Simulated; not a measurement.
Al2ZnS4: Field gradients at the nuclei

The cell is a COD entry, ions relaxed with PBE at fixed cell.

Space group Fd-3m:1 (No. 227); a = 10.0050 Å.

```
site  Wyckoff  site symmetry       x       y       z
  Al      16c           .-3m  0.6250  0.6250  0.1250
  Zn       8b           -43m  0.0000  0.0000  0.5000
   S      32e            .3m  0.8656  0.8656  0.3656
```

One atom of each set is listed; the run and its k-mesh use a cell of 14 atoms with edges of 7.07, 7.07, 7.07 Å.

All values are calculated (DFT, PBE, plane waves and PAW, scalar-relativistic, 420 eV cutoff, Γ-centred 5×5×5 k-points, Fermi–Dirac smearing 0.02 eV), not measured.

C_Q = eQV_zz/h, which is 24.18 MHz for Q = 1 b and V_zz = 10²¹ V/m²; η = (V_xx − V_yy)/V_zz. ν_Q = 3|C_Q|/[2I(2I − 1)].

Al-27: I = 5/2, Q = 146.6 mb; ⁶⁷Zn: I = 5/2, Q = 122.0 mb; ³³S: I = 3/2, Q = -69.40 mb. Q values from Pyykkö, Mol. Phys. 116, 1328 (2018).

(1) Give the quadrupolar parameters of the distinct sites.

Results:

(1) 

| site | atoms | first shell | C_Q (MHz) | η | ν_Q (MHz) |
| --- | --- | --- | --- | --- | --- |
| Al | 4 | 6 S at 2.41 Å | -0.702 | 0.00 | 0.105 |
| Zn | 2 | 4 S at 2.33 Å | 0 | – | 0 |
| S | 8 | 1 Zn at 2.33 Å, 3 Al at 2.41 Å | -5.20 | 0.00 | 2.60 |

An axis of threefold or higher order runs through Al and S, so V_zz lies along it and η is zero. Zn sits on a cubic site, where every gradient vanishes.

The run behind this (14 atoms in its input) took 30 s (wall time) on one thread of Arm Neoverse V2. Launch command: `dft run input.yaml --threads 1 --pin off --max-ram 3072MiB --backend cpu --events-out ev --progress --plain --runs-dir out`. The host was shared, and the program was a development build.
